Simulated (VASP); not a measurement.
# CdH2O2 (C2/m) in VASP: a series of runs, part 2 of 2

VASP 6.6.1. Earlier steps stand in the parts before.

## 3. Single point, PBE+D3(BJ) (strain -0.0375 x Voigt [1, -1, 0, 0, 0, 0], atoms carried along)

INCAR reads:

```
SYSTEM = CdH2O2
PREC     = Accurate       ! precision mode
ENCUT    = 520            ! plane-wave cutoff, eV
EDIFF    = 1E-6           ! SCF threshold, eV
ISMEAR   = 0              ! smearing method
SIGMA    = 0.05           ! smearing width, eV
LREAL    = .False.        ! projectors in reciprocal space
LASPH    = .True.         ! aspherical terms in the spheres
NELM     = 100            ! most SCF steps
ALGO     = Fast           ! electronic algorithm
ISIF     = 2              ! what is computed and relaxed
LWAVE    = .False.        ! write WAVECAR
LCHARG   = .False.        ! write CHGCAR
GGA      = PE             ! functional
IVDW     = 12             ! dispersion correction
NBANDS   = 21             ! bands
```

KPOINTS reads:

```
Automatic mesh
0
Gamma
  9 9 6
  0 0 0
```

POSCAR reads:

```
CdH2O2
1.0
    3.3836937411      0.0000000000      0.0000000000
   -1.6918468705      3.1587048479      0.0000000000
    0.0000000000      0.0000000000      4.6429792900
Cd H O
1 2 2
Direct
    0.0000000000      0.0000000000      0.0000000000
    0.6666666667      0.3333333333      0.5509607200
    0.3333333333      0.6666666667      0.4490392800
    0.6666666667      0.3333333333      0.7593720000
    0.3333333333      0.6666666667      0.2406280000
```

Potentials or basis: VASP PAW PBE potentials, release 64 (Cd, H, O).

On the command line:

```sh
$ cat potpaw_PBE.64/Cd/POTCAR potpaw_PBE.64/H/POTCAR potpaw_PBE.64/O/POTCAR > POTCAR
$ mpirun -np 1 vasp_std > vasp.out
```

OUTCAR:

```text
SYSTEM = CdH2O2
   PREC = Accurate
   ENCUT = 520
   EDIFF = 1E-6
   ISMEAR = 0
   LREAL = .False.
   LASPH = .True.
   NELM = 100
   ISIF = 2
   GGA = PE
   IVDW = 12
 IVDW          = 12

 ion  position               nearest neighbor table
   1  0.000  0.000  0.000-   4 2.28   5 2.28   4 2.28   5 2.28   4 2.38   5 2.38
   2  0.667  0.333  0.551-   4 0.97
   3  0.333  0.667  0.449-   5 0.97
   4  0.667  0.333  0.759-   2 0.97   1 2.28   1 2.28   1 2.38
   5  0.333  0.667  0.241-   3 0.97   1 2.28   1 2.28   1 2.38

  LATTYP: Found a base centered orthorhombic cell.
 ALAT       =     3.3836937411
 B/A-ratio  =     1.8670158056
 C/A-ratio  =     1.3721629808

  Lattice vectors:

 A1 = (   1.6918468705,  -3.1587048479,   0.0000000000)
 A2 = (   1.6918468706,   3.1587048479,   0.0000000000)
 A3 = (   0.0000000000,   0.0000000000,   4.6429792900)

Analysis of symmetry for initial positions (statically):
=====================================================================
 Subroutine PRICEL returns:
 Original cell was already a primitive cell.

[... 179 lines left out ...]

 val. band max:        0.1121188865   @ k =   0.0000   0.4444   0.0000
 cond. band min:       1.7568848475   @ k =   0.0000   0.0000   0.0000
 fundamental gap:      1.6447659610
 Fermi energy:         0.3272882970

 k-point     1 :       0.0000    0.0000    0.0000
  band No.  band energies     occupation
      1     -18.5719      2.00000
      2     -17.5665      2.00000
      3      -7.6287      2.00000
      4      -6.4496      2.00000
      5      -6.3547      2.00000
      6      -5.6895      2.00000
[... 565 lines left out ...]
     20      14.4573      0.00000
     21      15.6843      0.00000

 [... further k-points ...]

------------------------ aborting loop because EDIFF is reached ----------------------------------------

 Edisp (eV)   -0.65454

 E8    (eV) :    -0.2216

  FORCE on cell =-STRESS in cart. coord.  units (eV):
  Direction    XX          YY          ZZ          XY          YZ          ZX
  --------------------------------------------------------------------------------------
  -------------------------------------------------------------------------------------
  Total       1.57278    -0.16047     0.86321    -0.00000    -0.14938    -0.00000
  in kB      50.77881    -5.18108    27.86948    -0.00000    -4.82272    -0.00000
  external pressure =       24.49 kB  Pullay stress =        0.00 kB

 VOLUME and BASIS-vectors are now :
 -----------------------------------------------------------------------------
  energy-cutoff  :      520.00
  volume of cell :       49.62
      direct lattice vectors                 reciprocal lattice vectors
     3.383693741  0.000000000  0.000000000     0.295535021  0.158292726  0.000000000
    -1.691846871  3.158704848  0.000000000     0.000000000  0.316585451  0.000000000
     0.000000000  0.000000000  4.642979290     0.000000000  0.000000000  0.215378949

 POSITION                                       TOTAL-FORCE (eV/Angst)
 -----------------------------------------------------------------------------------
      0.00000      0.00000      0.00000        -0.000000     -0.000000      0.000000
      1.69185      1.05290      2.55810        -0.000000     -0.067500     -0.371924
     -0.00000      2.10580      2.08488         0.000000      0.067500      0.371924
      1.69185      1.05290      3.52575         0.000000      0.176201      0.248203
     -0.00000      2.10580      1.11723        -0.000000     -0.176201     -0.248203
 -----------------------------------------------------------------------------------
    total drift:                                0.000000     -0.000000      0.000000

  FREE ENERGIE OF THE ION-ELECTRON SYSTEM (eV)
  ---------------------------------------------------
  free  energy   TOTEN  =       -23.1789654621 eV

  energy  without entropy=      -23.1789654621  energy(sigma->0) =      -23.17896546
```

OSZICAR:

```text
N       E                     dE             d eps       ncg     rms          rms(c)
DAV:   1     0.172060814226E+03    0.17206E+03   -0.14430E+04  6040   0.120E+03
DAV:   2    -0.168427724696E+02   -0.18890E+03   -0.18002E+03  6710   0.308E+02
DAV:   3    -0.260266474524E+02   -0.91839E+01   -0.91470E+01  6827   0.735E+01
DAV:   4    -0.260730859161E+02   -0.46438E-01   -0.46434E-01  6205   0.550E+00
DAV:   5    -0.260732770276E+02   -0.19111E-03   -0.19111E-03  6738   0.323E-01    0.133E+01
RMM:   6    -0.225992973818E+02    0.34740E+01   -0.80664E+00  5954   0.161E+01    0.983E+00
RMM:   7    -0.225552616146E+02    0.44036E-01   -0.26396E-01  6365   0.426E+00    0.474E+00
RMM:   8    -0.225263228805E+02    0.28939E-01   -0.60885E-02  6378   0.215E+00    0.134E+00
RMM:   9    -0.225244617395E+02    0.18611E-02   -0.91734E-03  6881   0.881E-01    0.165E-01
RMM:  10    -0.225250270030E+02   -0.56526E-03   -0.68692E-03  6260   0.455E-01    0.224E-01
RMM:  11    -0.225243948008E+02    0.63220E-03   -0.10679E-03  6482   0.207E-01    0.339E-02
RMM:  12    -0.225244315162E+02   -0.36715E-04   -0.24007E-04  6657   0.111E-01    0.268E-02
RMM:  13    -0.225244225371E+02    0.89791E-05   -0.28504E-05  6438   0.335E-02    0.183E-03
RMM:  14    -0.225244227110E+02   -0.17388E-06   -0.90894E-07  5108   0.698E-03
   1 F= -.23178965E+02 E0= -.23178965E+02  d E =-.105232E-11
```

stdout:

```text
POSCAR found type information on POSCAR CdH O
 POSCAR found :  3 types and       5 ions
 scaLAPACK will be used
 LDA part: xc-table for (Slater+PW92), standard interpolation
 POSCAR, INCAR and KPOINTS ok, starting setup
 FFT: planning ... GRIDC
 FFT: planning ... GRID_SOFT
 FFT: planning ... GRID
 WAVECAR not read
 entering main loop
```

Run time: 81 s. Hardware: 1 thread of AMD EPYC 9R45 (Zen 5), shared host; peak memory 0.26 GiB.

What came out:

```
Free energy                : -23.1790 eV
Pressure                   : 2.4 GPa
Largest force              : 0.378 eV/Å
Band gap on the k mesh     : 1.64 eV, indirect (least direct gap 1.99 eV)
Dispersion energy per atom : -0.131 eV
```

Forces in eV/Å, atoms in the order of the input:
```
Cd   0.000  0.000  0.000
H    0.000 -0.068 -0.372
H    0.000  0.068  0.372
O    0.000  0.176  0.248
O    0.000 -0.176 -0.248
```

Caveat: an odd mesh through Γ misses points on the zone boundary, where band edges often lie.

## 4. Single point, PBE+D3(BJ) (strain +0.0375 x Voigt [1, -1, 0, 0, 0, 0], atoms carried along)

INCAR reads:

```
PREC     = Accurate       # precision mode
ENCUT    = 520            # plane-wave cutoff, eV
EDIFF    = 1E-6           # SCF threshold, eV
ISMEAR   = 0              # smearing method
SIGMA    = 0.05           # smearing width, eV
LREAL    = False          # projectors in reciprocal space
LASPH    = True           # aspherical terms in the spheres
NELM     = 100            # most SCF steps
ALGO     = Fast           # electronic algorithm
ISIF     = 2              # what is computed and relaxed
LWAVE    = False          # write WAVECAR
LCHARG   = True           # write CHGCAR
GGA      = PE             # functional
IVDW     = 12             # dispersion correction
LELF     = True           # ELF
LVHAR    = True         
NBANDS   = 21             # bands
```

KPOINTS reads:

```
Automatic mesh
0
Gamma
  9 9 6
```

Edit POSCAR of step 3 so:

```diff
@@ -2,4 +2,4 @@
 1.0
-    3.3836937411      0.0000000000      0.0000000000
-   -1.6918468705      3.1587048479      0.0000000000
+    3.6473581884      0.0000000000      0.0000000000
+   -1.8236790942      2.9303647384      0.0000000000
     0.0000000000      0.0000000000      4.6429792900
```

Potentials or basis: VASP PAW PBE potentials, release 64 (Cd, H, O).

On the command line:

```sh
$ cat potpaw_PBE.64/Cd/POTCAR potpaw_PBE.64/H/POTCAR potpaw_PBE.64/O/POTCAR > POTCAR
$ mpirun -np 1 vasp_std > vasp.out
```

OUTCAR:

```text
PREC = Accurate
   ENCUT = 520
   EDIFF = 1E-6
   ISMEAR = 0
   LREAL = False
   LASPH = True
   NELM = 100
   ISIF = 2
   GGA = PE
   IVDW = 12
 IVDW          = 12

 ion  position               nearest neighbor table
   1  0.000  0.000  0.000-   5 2.25   4 2.25   5 2.35   4 2.35   4 2.35   5 2.35
   2  0.667  0.333  0.551-   4 0.97
   3  0.333  0.667  0.449-   5 0.97
   4  0.667  0.333  0.759-   2 0.97   1 2.25   1 2.35   1 2.35
   5  0.333  0.667  0.241-   3 0.97   1 2.25   1 2.35   1 2.35

  Warning from LATTYP: Monoclinic adjustment (A1->A3, A2->A1, A3->A2)!
  LATTYP: Found a base centered orthorhombic cell.
 ALAT       =     3.6473581884
 B/A-ratio  =     1.6068423155
 C/A-ratio  =     1.2729704762

  Lattice vectors:

 A1 = (   1.8236790942,  -2.9303647384,   0.0000000000)
 A2 = (   1.8236790942,   2.9303647384,   0.0000000000)
 A3 = (   0.0000000000,   0.0000000000,   4.6429792900)

Analysis of symmetry for initial positions (statically):
=====================================================================
 Subroutine PRICEL returns:
 Original cell was already a primitive cell.

 Routine SETGRP: Setting up the symmetry group for a
 base centered orthorhombic supercell.

 Subroutine GETGRP returns: Found  4 space group operations
 (whereof  4 operations were pure point group operations)
 out of a pool of  8 trial point group operations.

The static configuration has the point symmetry C_2h.

Analysis of symmetry for dynamics (positions and initial velocities):
=====================================================================
 Subroutine PRICEL returns:
 Original cell was already a primitive cell.

 Routine SETGRP: Setting up the symmetry group for a
 base centered orthorhombic supercell.

 Subroutine GETGRP returns: Found  4 space group operations
 (whereof  4 operations were pure point group operations)
 out of a pool of  8 trial point group operations.

[... 127 lines left out ...]
  volume/ion in A,a.u.               =       9.92        66.98
  Fermi-wavevector in a.u.,A,eV,Ry     =   1.319776  2.494016 23.698758  1.741810
  Thomas-Fermi vector in A             =   2.449650
   LORBIT       =      0    0 simple, 1 ext, 2 COOP (PROOUT), +10 PAW based schemes
   GGA     = PE    functional components
   LHFCALC =     F    Hartree Fock is set to
   AEXX    =    0.0000 exact exchange contribution
   IVDW    =    12    specifies the selected vdW correction
   LEPSILON=     F    determine dielectric tensor
   LRPA    =     F    only Hartree local field effects (RPA)
 non-spin polarized calculation
 RMM-DIIS sequential band-by-band and
 Gauss-broadening in eV      SIGMA  =   0.05
  energy-cutoff  :      520.00
  volume of cell :       49.62
 maximum number of plane-waves:      1353
   NGX = 13   NGY = 13   NGZ = 17

 number of electron      26.0000001 magnetization

 Free energy of the ion-electron system (eV)
  ---------------------------------------------------
  ext. energy  EPLUGINS =         0.00000000
  ---------------------------------------------------
  free energy    TOTEN  =       -22.52546603 eV

  energy without entropy =      -22.52546603  energy(sigma->0) =      -22.52546603

 E-fermi :   0.3515     XC(G=0):  -9.9467

 val. band max:        0.0604412988   @ k =   0.4444   0.0000   0.0000
 cond. band min:       1.7612565157   @ k =   0.0000   0.0000   0.0000
 fundamental gap:      1.7008152169
 Fermi energy:         0.3515287822

 k-point     1 :       0.0000    0.0000    0.0000
  band No.  band energies     occupation
      1     -18.5735      2.00000
      2     -17.5675      2.00000
      3      -7.6301      2.00000
      4      -6.4517      2.00000
      5      -6.3565      2.00000
      6      -5.6819      2.00000
[... 565 lines left out ...]
     20      12.9233      0.00000
     21      14.4362      0.00000

 [... further k-points ...]

------------------------ aborting loop because EDIFF is reached ----------------------------------------

 Edisp (eV)   -0.65456

 E8    (eV) :    -0.2217

  FORCE on cell =-STRESS in cart. coord.  units (eV):
  Direction    XX          YY          ZZ          XY          YZ          ZX
  --------------------------------------------------------------------------------------
  -------------------------------------------------------------------------------------
  Total      -0.11424     1.53683     0.87151     0.00000     0.20715     0.00000
  in kB      -3.68828    49.61819    28.13743     0.00000     6.68791     0.00000
  external pressure =       24.69 kB  Pullay stress =        0.00 kB

 VOLUME and BASIS-vectors are now :
 -----------------------------------------------------------------------------
  energy-cutoff  :      520.00
  volume of cell :       49.62
      direct lattice vectors                 reciprocal lattice vectors
     3.647358188  0.000000000  0.000000000     0.274171043  0.170627224  0.000000000
    -1.823679094  2.930364738  0.000000000     0.000000000  0.341254448  0.000000000
     0.000000000  0.000000000  4.642979290     0.000000000  0.000000000  0.215378949

 POSITION                                       TOTAL-FORCE (eV/Angst)
 -----------------------------------------------------------------------------------
      0.00000      0.00000      0.00000         0.000000      0.000000      0.000000
      1.82368      0.97679      2.55810         0.000000      0.074585     -0.371499
     -0.00000      1.95358      2.08488        -0.000000     -0.074585      0.371499
      1.82368      0.97679      3.52575         0.000000     -0.205199      0.244001
     -0.00000      1.95358      1.11723        -0.000000      0.205199     -0.244001
 -----------------------------------------------------------------------------------
    total drift:                                0.000000     -0.000000      0.000000

  FREE ENERGIE OF THE ION-ELECTRON SYSTEM (eV)
  ---------------------------------------------------
  free  energy   TOTEN  =       -23.1800220570 eV

  energy  without entropy=      -23.1800220570  energy(sigma->0) =      -23.18002206
```

Wall time 84 s (1 thread of AMD EPYC 9R45 (Zen 5), shared host); peak memory 0.25 GiB.

What came out:

```yaml
Free_energy: -23.1800 eV
Pressure: 2.5 GPa
Largest_force: 0.379 eV/Å
Band_gap_on_the_k_mesh: 1.70 eV, indirect (least direct gap 2.03 eV)
Dispersion_energy_per_atom: -0.131 eV
```

Forces in eV/Å, atoms in the order of the input:
```
Cd   0.000  0.000  0.000
H    0.000  0.075 -0.371
H    0.000 -0.075  0.371
O    0.000 -0.205  0.244
O    0.000  0.205 -0.244
```

Levels at points of the mesh, in eV from the valence-band top:
```
           k point  band 11  band 12  band 13  band 14  band 15  band 16
(0.00, 0.00, 0.00)    -1.04    -0.48    -0.33     1.70     6.22    10.06
(0.00, 0.00, 0.50)    -1.27    -0.20    -0.05     4.33     4.40    11.01
```

Caveat: an odd mesh through Γ misses points on the zone boundary, where band edges often lie.

## 5. Summary

```tsv
cell	further INCAR settings	gap on the mesh (eV)	pressure (GPa)	largest force (eV/Å)
strain -0.1125 x Voigt [1, -1, 0, 0, 0, 0], atoms carried along	ALGO = Fast; EDIFF = 1e-07; NBANDS = 21	1.39	5.1	0.51
strain -0.0375 x Voigt [1, -1, 0, 0, 0, 0], atoms carried along	ALGO = Fast; EDIFF = 1e-06; NBANDS = 21	1.64	2.4	0.38
strain +0.0375 x Voigt [1, -1, 0, 0, 0, 0], atoms carried along	ALGO = Fast; EDIFF = 1e-06; NBANDS = 21	1.70	2.5	0.38
```

Alike in all rows: task single point; level PBE+D3(BJ); potentials or basis VASP PAW PBE potentials, release 64 (Cd, H, O); no spin polarisation; k mesh 9 × 9 × 6; cutoff (eV) 520; smearing gaussian 0.05 eV.

Caveats: an odd mesh through Γ misses points on the zone boundary, where band edges often lie.

Absolute energies hang on the potentials; compare differences alone.
